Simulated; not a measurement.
Space group P-3m1 (No. 164). a = 2.994 Å, b = 2.994 Å, c = 4.887 Å, α = 90.00°, β = 90.00°, γ = 120.00°
| atom | site | symmetry | x | y | z |
| --- | --- | --- | --- | --- | --- |
| Ti | 2d | 3m. | 0.6667 | 0.3333 | 0.2688 |
| O | 1a | -3m. | 0.0000 | 0.0000 | 0.0000 |

Equation of state of this Ti2O structure (not necessarily the ground state), with shape and atoms relaxed at each volume where symmetry leaves them free. It has no gap at any of these volumes. All numbers below come from DFT PBE+U, scalar-relativistic, plane waves, PAW.

Plane waves to 420 eV, a k mesh through Γ of 18×18×10 on the computed 3-atom cell and Gaussian smearing (0.10 eV); U_eff Ti 4.00 eV on the d shells (Löwdin-orthogonalised atomic orbitals); no spin polarisation.

| V (Å³/atom) | E − E(largest V) (meV/atom) | P (GPa) |
| --- | --- | --- |
| 11.131 | 63.53 | 28.15 |
| 11.510 | 7.66 | 19.33 |
| 11.890 | -28.92 | 11.83 |
| 12.269 | -49.08 | 5.43 |
| 12.648 | -55.25 | 0.00 |
| 13.028 | -49.55 | -4.61 |
| 13.407 | -33.80 | -8.50 |
| 13.913 | 0.00 | -12.67 |

**Question.** Fit a third-order Birch–Murnaghan equation to E(V).

**Answer.** V0 = 12.65 Å³/atom, B0 = 166 GPa, B0' = 4.5.

Spin polarisation was left out, and a magnetic state may lie lower.

Wall time of the runs with 3 atoms in the input, where recorded: PBE+U cell relaxation, 34 s on 4 threads of Arm Neoverse V1; PBE+U fixed-volume relaxation (7 runs), 38 to 47 s each on one thread of Intel Xeon 6975P-C (Granite Rapids). Each time covers all that its run computed. The hosts were shared, so the times are rough. The program was a development build.
